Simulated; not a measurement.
# Al2Cu: a single-point run

Aim: a sound single-point run of Al2Cu. The structure is shown as the input types it.

Program: an electronic-structure code. Level of theory: DFT, r2SCAN, PAW with the program's default frozen-core files, scalar-relativistic. These are calculated values, not measurements.

3 further runs of the same task are left out: 3 that didn't finish.

### 1 The starting structure

It takes space group Cm (No. 8, monoclinic). The conventional cell has a = 7.000 Å, b = 4.061 Å, c = 4.061 Å, α = 90.00°, β = 125.46°, γ = 90.00°. Al (site symmetry m) has 4 Cu at 2.33 to 2.54 Å as nearest neighbours. Al (site symmetry m) is surrounded by 4 Cu at 2.46 to 2.56 Å and 6 Al at 2.81 to 2.92 Å. Cu (site symmetry m) has 8 Al at 2.33 to 2.56 Å as nearest neighbours.

Cell or atoms stand a little off a more symmetric structure (Fm-3m at a tolerance of 0.3 Å), so results at this geometry aren't those of that ideal crystal.

Structure file:

```
Al Cu
1.0
    -2.03034    2.03034    2.85109
     2.03034   -2.03034    2.85109
     2.03034    2.03034   -2.85109
Al Cu
2 1
Direct
  0.74250 0.22750 0.48500
  0.25000 0.75000 0.50000
  0.50750 0.52250 0.01500
```

### 2 Running it

Contents of input.yaml:

```yaml
crystal:
  lattice:
    - [-2.0303375, 2.0303375, 2.851094]
    - [2.0303375, -2.0303375, 2.851094]
    - [2.0303375, 2.0303375, -2.851094]
  atoms:
    - { symbol: Al, position: [0.7425, 0.2275, 0.485] }
    - { symbol: Al, position: [0.25, 0.75, 0.5] }
    - { symbol: Cu, position: [0.5075, 0.5225, 0.015] }
kpoints:
  mp_grid: { grid: [10, 10, 10] }
scf:
  occupations: { method: fermi_dirac, width: 1.0 }
  max_iter: 60
hamiltonian:
  xc: r2scan
  pseudopotentials: { kind: paw }
output:
  forces: true
  stress: true
  eigenvalues: true
  efg: { contact_densities: true }
  populations: true
```

On the command line:

```console
$ dft run input.yaml --threads 1 --pin off --max-ram 3072MiB --backend cpu --events-out ev --progress --plain --runs-dir out
```

What happens when this is run?

The run converged and reported no error. Convergence says nothing about whether the input makes sense.

The suspect setting: scf.occupations.width is 1.0. A smearing of this width stands for electrons at many thousands of kelvin; it empties bonding states and fills antibonding ones. A Fermi-Dirac width of 1 eV is an electron temperature of 11600 K.

The test: set scf.occupations.width to 0.05.

Timing: of two timed runs behind this (inputs of 3 atoms), the shorter took 27 s of wall time and the longer 34 s, on one thread of Intel Xeon 6975P-C (Granite Rapids). The hosts were shared, and the program was a development build.
